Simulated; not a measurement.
Space group P-3m1 (No. 164). a = 5.856 Å, b = 5.856 Å, c = 4.766 Å, α = 90.00°, β = 90.00°, γ = 120.00°
| atom | site | symmetry | x | y | z |
| --- | --- | --- | --- | --- | --- |
| K | 2d | 3m. | 0.3333 | 0.6667 | 0.6935 |
| Ti | 1a | -3m. | 0.0000 | 0.0000 | 0.0000 |
| F | 6i | .m. | 0.1554 | 0.8446 | 0.2219 |

Equation of state of this K₂TiF₆ structure (not necessarily the ground state), with shape and atoms relaxed at each volume where symmetry leaves them free. The calculation used DFT PBE+U, scalar-relativistic, plane waves, PAW.

Cutoff 420 eV; k points 6×6×6 on the computed 9-atom cell (Γ-centred); Gaussian smearing, width 0.02 eV; U_eff Ti 4.00 eV on the d shells (Löwdin-orthogonalised atomic orbitals); no spin polarisation.

```
V (Å³/atom) E − E(largest V) (meV/atom) P (GPa) gap on mesh (eV)
     13.840                        14.77     4.63              5.16
     14.312                         3.46     3.13              5.14
     14.784                        -3.87     1.86              5.13
     15.255                        -7.81     0.88              5.12
     15.727                        -9.16     0.03              5.11
     16.199                        -8.25    -0.61              5.10
     16.671                        -5.63    -1.15              5.10
     17.300                         0.00    -1.69              5.09
```

Q: Fit a third-order Birch–Murnaghan equation to E(V).

A: V0 = 15.76 Å³/atom, B0 = 24 GPa, B0' = 6.0.

Cost: 8 runs of about 11 core-minutes in all, on Arm Neoverse V1 (shared hosts).